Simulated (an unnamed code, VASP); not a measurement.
# GaSb: VASP beside the unnamed code, part 2 of 3

Wanted: the spread between two codes on one cell, functional and k mesh. The structure shown is the end of the unnamed-code relaxation below.

VASP 6.6.1 and the unnamed code.

So far: Starting point; the unnamed code: relaxation, r2SCAN.

### 3. VASP: single point, r2SCAN

Level of this step: r2SCAN; plane waves and PAW (Ga_d, Sb) (VASP).

The same cell, functional, mesh and smearing now go to VASP, with its own data sets.

Lines of VASP's logs that name or quote its potential files are left out.

INCAR

```
SYSTEM = GaSb
PREC = Accurate
ENCUT = 550
EDIFF = 1E-06
NELM = 120
ISMEAR = 0
SIGMA = 0.02
LREAL = .FALSE.
ALGO = Normal
METAGGA = R2SCAN
LASPH = .TRUE.
NBANDS = 15
LORBIT = 11
LWAVE = .FALSE.
LCHARG = .FALSE.
ISIF = 2
ISYM = 2
GGA_COMPAT = .FALSE.
EFERMI = MIDGAP
LMIXTAU = .TRUE.
KPAR = 2
```

POSCAR

```
GaSb
1.0
    0.0000000000      2.9749807117      3.1442747206
    2.9749807117      0.0000000000      3.1442747206
    2.9749807117      2.9749807117      0.0000000000
Ga Sb
1 1
Direct
    0.0000083800      0.0000083800      0.0000011469
    0.7500083800      0.7500083800      0.7500011469
```

KPOINTS

```
Points of the shifted mesh
1728
Reciprocal
 0.0416666667  0.0416666667  0.0416666667 1
 0.0416666667  0.0416666667  0.1250000000 1
 0.0416666667  0.0416666667  0.2083333333 1
 0.0416666667  0.0416666667  0.2916666667 1
 0.0416666667  0.0416666667  0.3750000000 1
 0.0416666667  0.0416666667  0.4583333333 1
 0.0416666667  0.0416666667  0.5416666667 1
 0.0416666667  0.0416666667  0.6250000000 1
 0.0416666667  0.0416666667  0.7083333333 1
 0.0416666667  0.0416666667  0.7916666667 1
 0.0416666667  0.0416666667  0.8750000000 1
 0.0416666667  0.0416666667  0.9583333333 1
 0.0416666667  0.1250000000  0.0416666667 1
 0.0416666667  0.1250000000  0.1250000000 1
 0.0416666667  0.1250000000  0.2083333333 1
 0.0416666667  0.1250000000  0.2916666667 1
 0.0416666667  0.1250000000  0.3750000000 1
 0.0416666667  0.1250000000  0.4583333333 1
 0.0416666667  0.1250000000  0.5416666667 1
 0.0416666667  0.1250000000  0.6250000000 1
 0.0416666667  0.1250000000  0.7083333333 1
 0.0416666667  0.1250000000  0.7916666667 1
 0.0416666667  0.1250000000  0.8750000000 1
 0.0416666667  0.1250000000  0.9583333333 1
 0.0416666667  0.2083333333  0.0416666667 1
 0.0416666667  0.2083333333  0.1250000000 1
 0.0416666667  0.2083333333  0.2083333333 1
 0.0416666667  0.2083333333  0.2916666667 1
 0.0416666667  0.2083333333  0.3750000000 1
 0.0416666667  0.2083333333  0.4583333333 1
 0.0416666667  0.2083333333  0.5416666667 1
 0.0416666667  0.2083333333  0.6250000000 1
 0.0416666667  0.2083333333  0.7083333333 1
 0.0416666667  0.2083333333  0.7916666667 1
 0.0416666667  0.2083333333  0.8750000000 1
 0.0416666667  0.2083333333  0.9583333333 1
 0.0416666667  0.2916666667  0.0416666667 1
 0.0416666667  0.2916666667  0.1250000000 1
 0.0416666667  0.2916666667  0.2083333333 1
 0.0416666667  0.2916666667  0.2916666667 1
 0.0416666667  0.2916666667  0.3750000000 1
 0.0416666667  0.2916666667  0.4583333333 1
 0.0416666667  0.2916666667  0.5416666667 1
 0.0416666667  0.2916666667  0.6250000000 1
 0.0416666667  0.2916666667  0.7083333333 1
 0.0416666667  0.2916666667  0.7916666667 1
 0.0416666667  0.2916666667  0.8750000000 1
 0.0416666667  0.2916666667  0.9583333333 1
 0.0416666667  0.3750000000  0.0416666667 1
 0.0416666667  0.3750000000  0.1250000000 1
 0.0416666667  0.3750000000  0.2083333333 1
 0.0416666667  0.3750000000  0.2916666667 1
 0.0416666667  0.3750000000  0.3750000000 1
 0.0416666667  0.3750000000  0.4583333333 1
 0.0416666667  0.3750000000  0.5416666667 1
 0.0416666667  0.3750000000  0.6250000000 1
 0.0416666667  0.3750000000  0.7083333333 1
 0.0416666667  0.3750000000  0.7916666667 1
 0.0416666667  0.3750000000  0.8750000000 1
 0.0416666667  0.3750000000  0.9583333333 1
 0.0416666667  0.4583333333  0.0416666667 1
 0.0416666667  0.4583333333  0.1250000000 1
 0.0416666667  0.4583333333  0.2083333333 1
 0.0416666667  0.4583333333  0.2916666667 1
 0.0416666667  0.4583333333  0.3750000000 1
 0.0416666667  0.4583333333  0.4583333333 1
 0.0416666667  0.4583333333  0.5416666667 1
 0.0416666667  0.4583333333  0.6250000000 1
 0.0416666667  0.4583333333  0.7083333333 1
 0.0416666667  0.4583333333  0.7916666667 1
 0.0416666667  0.4583333333  0.8750000000 1
 0.0416666667  0.4583333333  0.9583333333 1
 0.0416666667  0.5416666667  0.0416666667 1
 0.0416666667  0.5416666667  0.1250000000 1
 0.0416666667  0.5416666667  0.2083333333 1
 0.0416666667  0.5416666667  0.2916666667 1
 0.0416666667  0.5416666667  0.3750000000 1
 0.0416666667  0.5416666667  0.4583333333 1
 0.0416666667  0.5416666667  0.5416666667 1
 0.0416666667  0.5416666667  0.6250000000 1
 0.0416666667  0.5416666667  0.7083333333 1
 0.0416666667  0.5416666667  0.7916666667 1
 0.0416666667  0.5416666667  0.8750000000 1
 0.0416666667  0.5416666667  0.9583333333 1
 0.0416666667  0.6250000000  0.0416666667 1
 0.0416666667  0.6250000000  0.1250000000 1
 0.0416666667  0.6250000000  0.2083333333 1
 0.0416666667  0.6250000000  0.2916666667 1
 0.0416666667  0.6250000000  0.3750000000 1
 0.0416666667  0.6250000000  0.4583333333 1
 0.0416666667  0.6250000000  0.5416666667 1
 0.0416666667  0.6250000000  0.6250000000 1
 0.0416666667  0.6250000000  0.7083333333 1
 0.0416666667  0.6250000000  0.7916666667 1
 0.0416666667  0.6250000000  0.8750000000 1
 0.0416666667  0.6250000000  0.9583333333 1
 0.0416666667  0.7083333333  0.0416666667 1
 0.0416666667  0.7083333333  0.1250000000 1
 0.0416666667  0.7083333333  0.2083333333 1
 0.0416666667  0.7083333333  0.2916666667 1
 0.0416666667  0.7083333333  0.3750000000 1
 0.0416666667  0.7083333333  0.4583333333 1
 0.0416666667  0.7083333333  0.5416666667 1
 0.0416666667  0.7083333333  0.6250000000 1
 0.0416666667  0.7083333333  0.7083333333 1
 0.0416666667  0.7083333333  0.7916666667 1
 0.0416666667  0.7083333333  0.8750000000 1
 0.0416666667  0.7083333333  0.9583333333 1
 0.0416666667  0.7916666667  0.0416666667 1
 0.0416666667  0.7916666667  0.1250000000 1
 0.0416666667  0.7916666667  0.2083333333 1
 0.0416666667  0.7916666667  0.2916666667 1
[... 1390 lines left out ...]
 0.8750000000  0.4583333333  0.1250000000 1
 0.8750000000  0.4583333333  0.2083333333 1
 0.8750000000  0.4583333333  0.2916666667 1
 0.8750000000  0.4583333333  0.3750000000 1
 0.8750000000  0.4583333333  0.4583333333 1
 0.8750000000  0.4583333333  0.5416666667 1
 0.8750000000  0.4583333333  0.6250000000 1
 0.8750000000  0.4583333333  0.7083333333 1
 0.8750000000  0.4583333333  0.7916666667 1
 0.8750000000  0.4583333333  0.8750000000 1
 0.8750000000  0.4583333333  0.9583333333 1
 0.8750000000  0.5416666667  0.0416666667 1
 0.8750000000  0.5416666667  0.1250000000 1
 0.8750000000  0.5416666667  0.2083333333 1
 0.8750000000  0.5416666667  0.2916666667 1
 0.8750000000  0.5416666667  0.3750000000 1
 0.8750000000  0.5416666667  0.4583333333 1
 0.8750000000  0.5416666667  0.5416666667 1
 0.8750000000  0.5416666667  0.6250000000 1
 0.8750000000  0.5416666667  0.7083333333 1
 0.8750000000  0.5416666667  0.7916666667 1
 0.8750000000  0.5416666667  0.8750000000 1
 0.8750000000  0.5416666667  0.9583333333 1
 0.8750000000  0.6250000000  0.0416666667 1
 0.8750000000  0.6250000000  0.1250000000 1
 0.8750000000  0.6250000000  0.2083333333 1
 0.8750000000  0.6250000000  0.2916666667 1
 0.8750000000  0.6250000000  0.3750000000 1
 0.8750000000  0.6250000000  0.4583333333 1
 0.8750000000  0.6250000000  0.5416666667 1
 0.8750000000  0.6250000000  0.6250000000 1
 0.8750000000  0.6250000000  0.7083333333 1
 0.8750000000  0.6250000000  0.7916666667 1
 0.8750000000  0.6250000000  0.8750000000 1
 0.8750000000  0.6250000000  0.9583333333 1
 0.8750000000  0.7083333333  0.0416666667 1
 0.8750000000  0.7083333333  0.1250000000 1
 0.8750000000  0.7083333333  0.2083333333 1
 0.8750000000  0.7083333333  0.2916666667 1
 0.8750000000  0.7083333333  0.3750000000 1
 0.8750000000  0.7083333333  0.4583333333 1
 0.8750000000  0.7083333333  0.5416666667 1
 0.8750000000  0.7083333333  0.6250000000 1
 0.8750000000  0.7083333333  0.7083333333 1
 0.8750000000  0.7083333333  0.7916666667 1
 0.8750000000  0.7083333333  0.8750000000 1
 0.8750000000  0.7083333333  0.9583333333 1
 0.8750000000  0.7916666667  0.0416666667 1
 0.8750000000  0.7916666667  0.1250000000 1
 0.8750000000  0.7916666667  0.2083333333 1
 0.8750000000  0.7916666667  0.2916666667 1
 0.8750000000  0.7916666667  0.3750000000 1
 0.8750000000  0.7916666667  0.4583333333 1
 0.8750000000  0.7916666667  0.5416666667 1
 0.8750000000  0.7916666667  0.6250000000 1
 0.8750000000  0.7916666667  0.7083333333 1
 0.8750000000  0.7916666667  0.7916666667 1
 0.8750000000  0.7916666667  0.8750000000 1
 0.8750000000  0.7916666667  0.9583333333 1
 0.8750000000  0.8750000000  0.0416666667 1
 0.8750000000  0.8750000000  0.1250000000 1
 0.8750000000  0.8750000000  0.2083333333 1
 0.8750000000  0.8750000000  0.2916666667 1
 0.8750000000  0.8750000000  0.3750000000 1
 0.8750000000  0.8750000000  0.4583333333 1
 0.8750000000  0.8750000000  0.5416666667 1
 0.8750000000  0.8750000000  0.6250000000 1
 0.8750000000  0.8750000000  0.7083333333 1
 0.8750000000  0.8750000000  0.7916666667 1
 0.8750000000  0.8750000000  0.8750000000 1
 0.8750000000  0.8750000000  0.9583333333 1
 0.8750000000  0.9583333333  0.0416666667 1
 0.8750000000  0.9583333333  0.1250000000 1
 0.8750000000  0.9583333333  0.2083333333 1
 0.8750000000  0.9583333333  0.2916666667 1
 0.8750000000  0.9583333333  0.3750000000 1
 0.8750000000  0.9583333333  0.4583333333 1
 0.8750000000  0.9583333333  0.5416666667 1
 0.8750000000  0.9583333333  0.6250000000 1
 0.8750000000  0.9583333333  0.7083333333 1
 0.8750000000  0.9583333333  0.7916666667 1
 0.8750000000  0.9583333333  0.8750000000 1
 0.8750000000  0.9583333333  0.9583333333 1
 0.9583333333  0.0416666667  0.0416666667 1
 0.9583333333  0.0416666667  0.1250000000 1
 0.9583333333  0.0416666667  0.2083333333 1
 0.9583333333  0.0416666667  0.2916666667 1
 0.9583333333  0.0416666667  0.3750000000 1
 0.9583333333  0.0416666667  0.4583333333 1
 0.9583333333  0.0416666667  0.5416666667 1
 0.9583333333  0.0416666667  0.6250000000 1
 0.9583333333  0.0416666667  0.7083333333 1
 0.9583333333  0.0416666667  0.7916666667 1
 0.9583333333  0.0416666667  0.8750000000 1
 0.9583333333  0.0416666667  0.9583333333 1
 0.9583333333  0.1250000000  0.0416666667 1
 0.9583333333  0.1250000000  0.1250000000 1
 0.9583333333  0.1250000000  0.2083333333 1
 0.9583333333  0.1250000000  0.2916666667 1
 0.9583333333  0.1250000000  0.3750000000 1
 0.9583333333  0.1250000000  0.4583333333 1
 0.9583333333  0.1250000000  0.5416666667 1
 0.9583333333  0.1250000000  0.6250000000 1
 0.9583333333  0.1250000000  0.7083333333 1
 0.9583333333  0.1250000000  0.7916666667 1
 0.9583333333  0.1250000000  0.8750000000 1
 0.9583333333  0.1250000000  0.9583333333 1
 0.9583333333  0.2083333333  0.0416666667 1
 0.9583333333  0.2083333333  0.1250000000 1
 0.9583333333  0.2083333333  0.2083333333 1
 0.9583333333  0.2083333333  0.2916666667 1
 0.9583333333  0.2083333333  0.3750000000 1
 0.9583333333  0.2083333333  0.4583333333 1
 0.9583333333  0.2083333333  0.5416666667 1
 0.9583333333  0.2083333333  0.6250000000 1
 0.9583333333  0.2083333333  0.7083333333 1
 0.9583333333  0.2083333333  0.7916666667 1
 0.9583333333  0.2083333333  0.8750000000 1
 0.9583333333  0.2083333333  0.9583333333 1
 0.9583333333  0.2916666667  0.0416666667 1
 0.9583333333  0.2916666667  0.1250000000 1
 0.9583333333  0.2916666667  0.2083333333 1
 0.9583333333  0.2916666667  0.2916666667 1
 0.9583333333  0.2916666667  0.3750000000 1
 0.9583333333  0.2916666667  0.4583333333 1
 0.9583333333  0.2916666667  0.5416666667 1
 0.9583333333  0.2916666667  0.6250000000 1
 0.9583333333  0.2916666667  0.7083333333 1
 0.9583333333  0.2916666667  0.7916666667 1
 0.9583333333  0.2916666667  0.8750000000 1
 0.9583333333  0.2916666667  0.9583333333 1
 0.9583333333  0.3750000000  0.0416666667 1
 0.9583333333  0.3750000000  0.1250000000 1
 0.9583333333  0.3750000000  0.2083333333 1
 0.9583333333  0.3750000000  0.2916666667 1
 0.9583333333  0.3750000000  0.3750000000 1
 0.9583333333  0.3750000000  0.4583333333 1
 0.9583333333  0.3750000000  0.5416666667 1
 0.9583333333  0.3750000000  0.6250000000 1
 0.9583333333  0.3750000000  0.7083333333 1
 0.9583333333  0.3750000000  0.7916666667 1
 0.9583333333  0.3750000000  0.8750000000 1
 0.9583333333  0.3750000000  0.9583333333 1
 0.9583333333  0.4583333333  0.0416666667 1
 0.9583333333  0.4583333333  0.1250000000 1
 0.9583333333  0.4583333333  0.2083333333 1
 0.9583333333  0.4583333333  0.2916666667 1
 0.9583333333  0.4583333333  0.3750000000 1
 0.9583333333  0.4583333333  0.4583333333 1
 0.9583333333  0.4583333333  0.5416666667 1
 0.9583333333  0.4583333333  0.6250000000 1
 0.9583333333  0.4583333333  0.7083333333 1
 0.9583333333  0.4583333333  0.7916666667 1
 0.9583333333  0.4583333333  0.8750000000 1
 0.9583333333  0.4583333333  0.9583333333 1
 0.9583333333  0.5416666667  0.0416666667 1
 0.9583333333  0.5416666667  0.1250000000 1
 0.9583333333  0.5416666667  0.2083333333 1
 0.9583333333  0.5416666667  0.2916666667 1
 0.9583333333  0.5416666667  0.3750000000 1
 0.9583333333  0.5416666667  0.4583333333 1
 0.9583333333  0.5416666667  0.5416666667 1
 0.9583333333  0.5416666667  0.6250000000 1
 0.9583333333  0.5416666667  0.7083333333 1
 0.9583333333  0.5416666667  0.7916666667 1
 0.9583333333  0.5416666667  0.8750000000 1
 0.9583333333  0.5416666667  0.9583333333 1
 0.9583333333  0.6250000000  0.0416666667 1
 0.9583333333  0.6250000000  0.1250000000 1
 0.9583333333  0.6250000000  0.2083333333 1
 0.9583333333  0.6250000000  0.2916666667 1
 0.9583333333  0.6250000000  0.3750000000 1
 0.9583333333  0.6250000000  0.4583333333 1
 0.9583333333  0.6250000000  0.5416666667 1
 0.9583333333  0.6250000000  0.6250000000 1
 0.9583333333  0.6250000000  0.7083333333 1
 0.9583333333  0.6250000000  0.7916666667 1
 0.9583333333  0.6250000000  0.8750000000 1
 0.9583333333  0.6250000000  0.9583333333 1
 0.9583333333  0.7083333333  0.0416666667 1
 0.9583333333  0.7083333333  0.1250000000 1
 0.9583333333  0.7083333333  0.2083333333 1
 0.9583333333  0.7083333333  0.2916666667 1
 0.9583333333  0.7083333333  0.3750000000 1
 0.9583333333  0.7083333333  0.4583333333 1
 0.9583333333  0.7083333333  0.5416666667 1
 0.9583333333  0.7083333333  0.6250000000 1
 0.9583333333  0.7083333333  0.7083333333 1
 0.9583333333  0.7083333333  0.7916666667 1
 0.9583333333  0.7083333333  0.8750000000 1
 0.9583333333  0.7083333333  0.9583333333 1
 0.9583333333  0.7916666667  0.0416666667 1
 0.9583333333  0.7916666667  0.1250000000 1
 0.9583333333  0.7916666667  0.2083333333 1
 0.9583333333  0.7916666667  0.2916666667 1
 0.9583333333  0.7916666667  0.3750000000 1
 0.9583333333  0.7916666667  0.4583333333 1
 0.9583333333  0.7916666667  0.5416666667 1
 0.9583333333  0.7916666667  0.6250000000 1
 0.9583333333  0.7916666667  0.7083333333 1
 0.9583333333  0.7916666667  0.7916666667 1
 0.9583333333  0.7916666667  0.8750000000 1
 0.9583333333  0.7916666667  0.9583333333 1
 0.9583333333  0.8750000000  0.0416666667 1
 0.9583333333  0.8750000000  0.1250000000 1
 0.9583333333  0.8750000000  0.2083333333 1
 0.9583333333  0.8750000000  0.2916666667 1
 0.9583333333  0.8750000000  0.3750000000 1
 0.9583333333  0.8750000000  0.4583333333 1
 0.9583333333  0.8750000000  0.5416666667 1
 0.9583333333  0.8750000000  0.6250000000 1
 0.9583333333  0.8750000000  0.7083333333 1
 0.9583333333  0.8750000000  0.7916666667 1
 0.9583333333  0.8750000000  0.8750000000 1
 0.9583333333  0.8750000000  0.9583333333 1
 0.9583333333  0.9583333333  0.0416666667 1
 0.9583333333  0.9583333333  0.1250000000 1
 0.9583333333  0.9583333333  0.2083333333 1
 0.9583333333  0.9583333333  0.2916666667 1
 0.9583333333  0.9583333333  0.3750000000 1
 0.9583333333  0.9583333333  0.4583333333 1
 0.9583333333  0.9583333333  0.5416666667 1
 0.9583333333  0.9583333333  0.6250000000 1
 0.9583333333  0.9583333333  0.7083333333 1
 0.9583333333  0.9583333333  0.7916666667 1
 0.9583333333  0.9583333333  0.8750000000 1
 0.9583333333  0.9583333333  0.9583333333 1
```

The projector-augmented-wave data sets are Ga_d and Sb (PBE family, release 64).

Run with:

```console
> mpirun -np 2 vasp_std
```

The program printed:

```text
[banner, memory and clock lines left out]
running    2 mpi-ranks, on    1 nodes
 distrk:  each k-point on    1 cores,    2 groups
 distr:  one band on    1 cores,    1 groups

 POSCAR found type information on POSCAR GaSb
 POSCAR found :  2 types and       2 ions
|                                                                             |
|               ----> ADVICE to this user running VASP <----                  |
|                                                                             |
|     You enforced a specific xc type in the INCAR file but a different       |
|     [... a line on the potential file left out ...]
|     I HOPE YOU KNOW WHAT YOU ARE DOING!                                     |
|                                                                             |

 LDA part: xc-table for (None), standard interpolation
 POSCAR, INCAR and KPOINTS ok, starting setup
 FFT: planning ... GRIDC
 FFT: planning ... GRID_SOFT
 FFT: planning ... GRID
 WAVECAR not read
 entering main loop
       N       E                     dE             d eps       ncg     rms          rms(c)
DAV:   1     0.545418336292E+02    0.54542E+02   -0.92244E+03 52479   0.159E+03
DAV:   2    -0.326736069214E+02   -0.87215E+02   -0.84070E+02 60366   0.327E+02
DAV:   3    -0.392721859132E+02   -0.65986E+01   -0.65787E+01 62053   0.717E+01
DAV:   4    -0.393889457200E+02   -0.11676E+00   -0.11674E+00 63774   0.107E+01
DAV:   5    -0.393915367601E+02   -0.25910E-02   -0.25910E-02 66899   0.141E+00    0.300E+00
DAV:   6    -0.375343174893E+02    0.18572E+01   -0.38864E-01 56250   0.101E+01    0.207E+00
DAV:   7    -0.376805417455E+02   -0.14622E+00   -0.35751E-01 57412   0.727E+00    0.636E-01
DAV:   8    -0.375538255435E+02    0.12672E+00   -0.22698E-01 52239   0.502E+00    0.197E-01
DAV:   9    -0.375694946196E+02   -0.15669E-01   -0.12942E-02 63159   0.985E-01    0.241E-01
DAV:  10    -0.375676925847E+02    0.18020E-02   -0.51382E-03 54003   0.746E-01    0.573E-01
DAV:  11    -0.375734030967E+02   -0.57105E-02   -0.22464E-02 54584   0.128E+00    0.573E-02
DAV:  12    -0.375711804584E+02    0.22226E-02   -0.17654E-03 66043   0.369E-01    0.603E-02
DAV:  13    -0.375729029177E+02   -0.17225E-02   -0.46723E-04 57629   0.197E-01    0.488E-02
DAV:  14    -0.375738527376E+02   -0.94982E-03   -0.80876E-04 54024   0.208E-01    0.301E-02
DAV:  15    -0.375738463568E+02    0.63808E-05   -0.32959E-05 72626   0.517E-02    0.188E-02
DAV:  16    -0.375738949633E+02   -0.48607E-04   -0.30882E-05 52967   0.604E-02    0.827E-03
DAV:  17    -0.375738947848E+02    0.17858E-06   -0.24125E-06 65058   0.214E-02
   1 F= -.37573895E+02 E0= -.37573895E+02  d E =-.491508-109
```

[end of part 2 of 3]

[Lines on the potential files, build, host, timing and source positions are cut from VASP's logs without a mark.]

[Logs are printed without paths, hosts, clocks, repeated set-up lines and the standing remarks that a program may print on its own settings, such as how far it seeks lower states.]

[Hosts, paths, dates, database ids (printed as entryN), source tags and the programs' standing remarks are cut or masked in the printed files.]

[VASP runs that did not converge can be left out without a line of their own.]
